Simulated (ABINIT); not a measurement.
The system is Li2S.

```
S Li
1.0
     0.00000    2.84450    2.84450
     2.84450    0.00000    2.84450
     2.84450    2.84450    0.00000
S Li
1 2
Direct
  0.00000 0.00000 0.00000
  0.75000 0.75000 0.75000
  0.25000 0.25000 0.25000
```

```yaml
Program: ABINIT 10.8.3 (patched build)
Task: single point
Functional: PBEsol
Potentials_or_basis: PseudoDojo NC SR PBEsol v0.4.1 standard
Cutoff: 1007 eV
k_mesh: 8 × 8 × 8
Occupations: fermi-dirac, width 0.05 eV
Spin: no spin polarisation
```

On this cell: pressure -0.8 GPa; largest force zero by symmetry; band gap on the k mesh 3.22 eV, indirect (least direct gap 4.12 eV).

The same run follows on a disturbed copy (atoms moved at random, drawn with an rms of 0.05 Å):

```
S Li
1.0
     0.00000    2.84450    2.84450
     2.84450    0.00000    2.84450
     2.84450    2.84450    0.00000
S Li
1 2
Direct
  0.00031 0.99598 0.01572
  0.73735 0.74867 0.74925
  0.24848 0.25826 0.24479
```

Task: What changes?

Result: The energy moves by +5.0 meV/atom; pressure -0.6 GPa; largest force 0.284 eV/Å; band gap on the k mesh 3.17 eV, indirect (least direct gap 4.07 eV).

Forces on the atoms (eV/Å):
```
S   -0.094 -0.268  0.012
Li   0.072  0.167  0.086
Li   0.022  0.101 -0.098
```

Stress tensor (GPa, compression positive):
```
-0.60 -0.13 -0.08
-0.13 -0.68 -0.06
-0.08 -0.06 -0.55
```

A k mesh can miss the band edges.

Of two timed runs behind this (PBEsol single point; inputs of 3 atoms), the shorter needed 10 s of wall time and the longer 77 s, on 4 MPI ranks of Arm Neoverse V1. Launch command: `mpirun --bind-to none -np 4 abinit run.abi > log 2>&1`. The hosts were shared, so the times are rough.
